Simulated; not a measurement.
Computed with an electronic-structure code, DFT PBE, scalar-relativistic, plane waves, PAW.

Plane waves to 420 eV, a k mesh through Γ of 16×16×8 on the computed 2-atom cell and Gaussian smearing (0.10 eV); no spin polarisation.

Structure with the computed forces (eV/Å) in the last three columns:

```xyz
2
Lattice="2.7713 0.0000 0.1676 -1.3857 2.2565 -0.0838 0.2740 0.0000 4.6962" Properties=species:S:1:pos:R:3:forces:R:3 pbc="T T T" pressure_GPa=15.78
Mo    1.5227    0.8920    2.4319    0.0000   -0.7720    0.0000
Pd    0.0000    1.3644    0.0000    0.0000    0.7720    0.0000
```

Stress tensor (GPa, compression positive):

```
 21.52   0.00 -12.20
  0.00  17.88   0.00
-12.20   0.00   7.95
```

Run time: the PBE single point behind this (2 atoms in its input) took 58 s of wall time on one thread (processor not recorded). The program was a development build.
